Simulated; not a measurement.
**Point defect: Se on an O site in ZrO₂**

These are results of DFT PBE, scalar-relativistic, plane waves, PAW, not measurements. Settings: 420 eV cutoff, 2×2×2 k-mesh, shifted by half a step, Gaussian smearing of 0.01 eV, collinear spin in charge +1, -1 alone.

Host crystal, relaxed:

```xyz
12
Lattice="5.3238 0.0000 0.0000 0.0000 5.0981 0.0000 0.0000 0.0000 5.1280" Properties=species:S:1:pos:R:3 pbc="T T T"
Zr    0.1629    3.7432    3.8455
Zr    2.8248    1.3549    3.8455
Zr    5.1609    1.3549    1.2815
Zr    2.4990    3.7432    1.2815
O     1.2032    2.3726    2.5716
O     1.9403    4.7665    3.1004
O     4.6022    0.3316    3.1004
O     3.8651    2.7255    2.5716
O     0.7216    4.7665    0.5364
O     4.1206    2.7255    0.0077
O     3.3835    0.3316    0.5364
O     1.4587    2.3726    0.0077
```

Supercell of 24 atoms, rows in host cell vectors: 0 -1 1; 0 -1 -1; 1 1 0. Atoms relax at the host's cell from a start displaced at random by 0.05 Å near the defect, so other minima may exist. The cell is small, so energies carry finite-size errors of tenths of an eV. The host's Kohn–Sham gap is 3.85 eV. Atoms are taken from and returned to the elements' standard states. Charged cells are corrected for image charges with the computed static dielectric tensor (mean 29.0) and aligned with the host's potential at far atoms (alignment terms reach 0.70 eV; the program doubts the alignment in some charges, where it is up to 0.70 eV). No band-filling term is added, and the Fermi level counts from the host's valence band top.

Starting moments were lost in some runs.

Defect: Se on an O site at (0.226, 0.465, 0.501) of the host cell.

Q: What is the formation energy of the neutral defect?

A: 6.64 eV.

Q: Does the neutral defect carry a moment, and how do its surroundings relax?

A: The neutral run had no spin polarisation, so a moment wasn't tested. The nearest neighbours before are 2 Zr at 2.14 Å, 1 Zr at 2.29 Å, 1 Zr at 2.30 Å, 1 O at 2.56 Å; after relaxation the atoms near the site are 1 Zr at 2.48 Å, 1 Zr at 2.52 Å, 1 Zr at 2.54 Å, 1 O at 2.73 Å, 1 O at 2.78 Å, 1 O at 2.79 Å, 1 O at 2.88 Å, 2 O at 2.89 Å, 1 Zr at 2.90 Å; the largest move is 1.23 Å.

Q: Charges +1, 0, -1 were computed. Which is stable where in the gap?

A: Among the charges computed the stable one is +1 at the valence band top, changing to 0 at 0.74 eV, changing to -1 at 3.61 eV. In charge -1 the cell has partly filled bands: a level of the defect may be part filled, the carrier may sit in the host's bands, or levels may cross between the k points, so transitions that involve it are doubtful. Without the alignment that the program doubts, the level (0/-1) would lie at 4.32 eV, outside the gap, so these runs don't decide whether the defect changes charge there. Other sites of the defect weren't tried. Levels between neighbouring charges: (+1/0) 0.74 eV, (0/-1) 3.61 eV.

Time and hardware: 7 of the runs behind this (inputs of 2 to 24 atoms) needed 3 s to 2.7 min of wall time each (median 39 s), on 1 to 4 threads of Arm Neoverse V1 or Arm Neoverse V2 (where recorded). For example: PBE single point, 3 s on 4 threads; PBE relaxation (3 runs), 2 to 2.7 min each on 4 threads. Launch command of the longest: `dft run input.yaml --threads 4 --pin off --max-ram 10240MiB --backend cpu --events-out ev --progress --plain --runs-dir out`. The times give a sense of scale, and aren't a controlled comparison. Some machines were shared, and the program was a development build.
